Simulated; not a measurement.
**TiPd$_{3}$: strain energy, fitted**

TiPd$_{3}$, Pm-3m, a = 3.893 Å. The structure is a COD entry; whether it is the stable form wasn't checked. The program: r2SCAN, PAW, 500 eV, Γ-centred 14×14×14 mesh on 4 atoms, Gaussian smearing 0.10 eV; no spin polarisation. Series: strain along c alone, the other axes held, atoms fixed by symmetry; x is the strain in per cent. y is the free energy over the unstrained cell, V0 = 14.749 Å³/atom.

| x (%) | y (meV/atom) |
| --- | --- |
| -4.5 | ? |
| -3.0 | 12.48 |
| -1.5 | 3.03 |
| 0.0 | 0.00 |
| 1.5 | 2.85 |
| 3.0 | 11.11 |
| 4.5 | 24.38 |

Task: Fit y = c2 x² + c3 x³ to the other rows, turn c2 into a modulus, and predict the missing energy.

Result: Least squares on the rows shown. y = 1.3124 x² − 0.024298 x³. In eV per unit strain² c2 is 13.12; this is C33 with relaxed ions (E = ½ C33 V0 ε²): 2 × 13.12 × 160.2 / (14.749) = 285 GPa. At x = -4.5 the fit asked for gives 28.79 meV/atom. The run gave 28.92 meV/atom, so the fit is 0.13 meV/atom too low, a small miss on the scale of the series.

Cost: 7 runs of about 9.8 core-minutes in all, on Arm Neoverse V1 (shared hosts).